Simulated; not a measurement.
Input and command of a calculation (plane waves; scalar-relativistic PAW potentials unless the input names others):

```yaml
crystal:
  lattice:
    - [3.35672365, 0.0, 0.0]
    - [0.0, 3.35672365, 0.0]
    - [0.0, 0.0, 3.16118635]
  atoms:
    - { symbol: K, position: [0.0, 0.0, 0.0], spin: 2.0 }
    - { symbol: F, position: [0.5, 0.5, 0.5] }
basis:
  ecutwfc: 420
kpoints:
  mp_grid: { grid: [8, 8, 8] }
hamiltonian:
  xc: lda
scf:
  occupations: { method: gaussian, width: 0.05 }
  max_iter: 50
output:
  forces: true
  eigenvalues: true
  stress: true
```

```bash
dft run input.yaml --threads 1 --pin off --max-ram 1228MiB --backend cpu --events-out ev --progress --plain --runs-dir out
```

Question: Will this input run?

Answer: The program refuses it, because of a moment without spin polarisation (crystal.atoms[0].spin: not typed → 2.0). Without that key it is accepted.

Abridged log:
```
Error: inconsistent input (magnetization.spin_polarized): false but per-atom `spin:`, `per_species`, `initial_magnetization`, `magnetic_field`, or `spin_locking` is set
```